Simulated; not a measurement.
Runs of the program on SiO2. The structure is tetragonal, space group I-42d (No. 122). The conventional cell has a = 4.955 Å, b = 4.955 Å, c = 7.311 Å, α = 90.00°, β = 90.00°, γ = 90.00°. Si (site symmetry -4) is surrounded by 4 O at 1.61 Å. O (site symmetry 2) is surrounded by 2 Si at 1.61 Å. The cell comes from a database or a generator and needn't be the stable form of this composition.

```tsv
task	level	cell	k mesh	cutoff (eV)	points for each segment of the path	mesh quality	gap on the mesh (eV)	pressure (GPa)	largest force (eV/Å)
band structure	r2SCAN	as given	8 × 8 × 8	500	14	not flagged	(b)	0.0	0.01
band structure	LDA	as given	8 × 8 × 8	420	14	not flagged	5.70	(a)	0.09
single point	PBE	as given	8 × 8 × 8	250	-	not flagged	5.79	6.7	(c)
relaxation of cell and atoms	PBEsol+D3(BJ)	relaxed	8 × 8 × 8	420	-	not flagged	5.96	0.0	-
single point	PBE	as given	3 × 3 × 3	420	-	coarse	5.92	4.4	0.27
```

Alike in all rows: potentials or basis built-in PAW; no spin polarisation; smearing fermi-dirac 0.05 eV.

**Question.** Fill in the values left out.

**Answer.** (a) -1.5; (b) 6.55; (c) 0.48.

Caveats: some runs use coarse meshes; the PAW data sets come from PBE, with cores solved anew for the run's functional, which leaves a small shift of forces and pressure (some runs); the pressure holds a Pulay correction of +61.4 GPa for the finite cutoff (some runs); the cutoff lies under the one recommended for these potentials (some runs); the plane-wave basis is chosen anew once the cell has moved, so the energies of steps on either side of that aren't comparable (some runs); odd divisions of the mesh miss points on the zone boundary, where band edges often lie, so the gap on the mesh can be too wide (some runs).

A k mesh can miss the band edges.

Wall-clock times with 6 atoms in the input: PBE single point (2 runs), 0.86 to 4.8 s each; LDA band structure, 28 s; r2SCAN band structure, 38 s; PBEsol+D3(BJ) cell relaxation, 60 s. They ran on 2 threads of Arm Neoverse V1. Launch command: `dft run input.yaml --threads 2 --pin off --max-ram 5632MiB --backend cpu --events-out ev --progress --plain --runs-dir out`. The times give a sense of scale, and aren't a controlled comparison. The hosts were shared with other jobs. The program was a development build.
